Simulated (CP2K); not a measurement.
Crystal: PbO (Litharge).

```
Pb O
1.0
     3.99000    0.00000    0.00000
     0.00000    3.99000    0.00000
     0.00000    0.00000    5.01000
Pb O
2 2
Direct
  0.50000 0.00000 0.76000
  0.00000 0.50000 0.24000
  0.50000 0.50000 0.00000
  0.00000 0.00000 0.00000
```

Program: CP2K 2026.2. Alike in all runs: task band structure; no spin polarisation; cell as given; k mesh 7 × 7 × 6; smearing fermi-dirac 0.05 eV.

**Question.** Order these runs on this cell by their band gap on the k mesh, lowest first.
A. level PBEsol; potentials or basis POTENTIAL_UZH Pb GTH-PBE-q4, O GTH-PBE-q6; TZVP-MOLOPT-PBE-GTH basis; points a segment of the path (NPOINTS) 10; CUTOFF of the grids 600 Ry
B. level LDA; potentials or basis GTH_POTENTIALS Pb GTH-PADE-q4, O GTH-PADE-q6; TZVP-MOLOPT-PBE-GTH basis; points a segment of the path (NPOINTS) 6; CUTOFF of the grids 600 Ry
C. level r2SCAN; potentials or basis POTENTIAL_UZH Pb GTH-SCAN-q4, O GTH-SCAN-q6; TZVP-MOLOPT-SCAN-GTH basis; points a segment of the path (NPOINTS) 8; CUTOFF of the grids 850 Ry

**Answer.** A (1.11 eV), B (1.32 eV), C (1.49 eV).

Caveats: spin-orbit coupling is left out, which as a rule narrows the gap of such compounds by several tenths of an eV; the mesh misses the band edges, which the band path finds closer together; the basis of atomic orbitals isn't converged, which shifts pressures, moduli and gaps.

Wall times with 4 atoms in the input: LDA band structure, 27 s; PBEsol band structure, 34 s; r2SCAN band structure, 48 s. They ran on 2 threads of Arm Neoverse N1. Launch command: `OMP_NUM_THREADS=2 cp2k.psmp -i pbo_bands.inp -o pbo_bands.out`. This isn't a like-for-like benchmark. The hosts were shared with other jobs, which can slow a run.
